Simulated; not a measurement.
YH3O3: do the settings matter for the field gradients?

This input was run with an electronic-structure code:

```yaml
crystal:
  lattice:
    - [6.3631176383, 0.0, 0.0]
    - [-3.1815588192, 5.510621522, 0.0]
    - [0.0, 0.0, 3.552614]
  atoms:
    - { symbol: "Y", position: [0.3333333333, 0.6666666667, 0.25] }
    - { symbol: "Y", position: [0.6666666667, 0.3333333333, 0.75] }
    - { symbol: H, position: [0.86155499, 0.14015899, 0.25] }
    - { symbol: H, position: [0.721396, 0.86155499, 0.75] }
    - { symbol: H, position: [0.278604, 0.13844501, 0.25] }
    - { symbol: H, position: [0.13844501, 0.85984101, 0.75] }
    - { symbol: H, position: [0.14015899, 0.278604, 0.75] }
    - { symbol: H, position: [0.85984101, 0.721396, 0.25] }
    - { symbol: O, position: [0.60315299, 0.68868699, 0.75] }
    - { symbol: O, position: [0.68868699, 0.085534, 0.25] }
    - { symbol: O, position: [0.39684701, 0.31131301, 0.25] }
    - { symbol: O, position: [0.31131301, 0.914466, 0.75] }
    - { symbol: O, position: [0.085534, 0.39684701, 0.75] }
    - { symbol: O, position: [0.914466, 0.60315299, 0.25] }
kpoints:
  mp_grid: { grid: [4, 4, 6] }
scf:
  occupations: { method: fermi_dirac, width: 0.02 }
  n_extra_bands: 8
hamiltonian:
  xc: lda
  pseudopotentials: { kind: paw }
output:
  forces: true
  stress: true
  populations: true
  efg:
    quadrupole_moments_barn: { H: 0.00285783, O: -0.02558 }
    contact_densities: true
  write_density: true
  write_potential: true
  elf: true
  volumetric_format: npy
```

It converged. Of its output the block on the nuclei alone is shown, without the SCF iterations, energies, forces and stress (one atom of each set):

```
--- PAW observables at the nuclei: V_zz in 10²¹ V/m², potentials from the cell's mean, atoms counted from 1 ---
  atom   1  Y  V_zz =    -4.650663   η = 0.0000   by run symmetry: allowed
            electrostatic potential = -5712.882228 V   contact ρ = 441922.761821 e/Å³
  atom   3  H  V_zz =    +4.265104   η = 0.0147   by run symmetry: allowed   C_q = +0.2947 MHz
            electrostatic potential = -39.301181 V   contact ρ = 2.914579 e/Å³
  atom   9  O  V_zz =   +11.249455   η = 0.0596   by run symmetry: allowed   C_q = -6.9580 MHz
            electrostatic potential = -621.675816 V   contact ρ = 2123.616710 e/Å³
```

Question: Can these gradients be trusted, and how do they compare with a run on standard settings?

Answer: As results of these settings, within the limits told below. Against the standard input the change is `scf.n_extra_bands`: not typed → 8; `hamiltonian.xc`: pbe → lda. A site carries the number of its first atom; V_zz in 10²¹ V/m².

| site | atom | V_zz standard | η standard | V_zz here | η here |
| --- | --- | --- | --- | --- | --- |
| Y | 1 | -4.70 | 0.00 | -4.65 | 0.00 |
| H | 3 | 4.23 | 0.02 | 4.27 | 0.01 |
| O | 9 | 12.16 | 0.06 | 11.25 | 0.06 |

The largest change of V_zz is on O, from 12.16 to 11.25. In per cent, |V_zz| changes by -1 on Y, +1 on H, -7 on O (all sites that start above 0.5). At these positions the changed run has forces up to 0.4 eV/Å, so its atoms aren't at their own equilibrium. Its pressure is -8 GPa, against -1 GPa in the reference run. SCF iterations: 7 and 7.

On the reference run: Without spin–orbit coupling (the program notes it for Y) the gradients can shift by some per cent, and by up to a factor of two, as the program warns.

Of two timed runs behind this (inputs of 14 atoms), the shorter needed 4.2 s of wall time and the longer 4.9 s, on one thread of Intel Xeon 6975P-C (Granite Rapids). Launch command: `dft run input.yaml --threads 1 --pin off --max-ram 2560MiB --backend cpu --events-out ev --progress --plain --runs-dir out`. The hosts were shared, and the program was a development build.
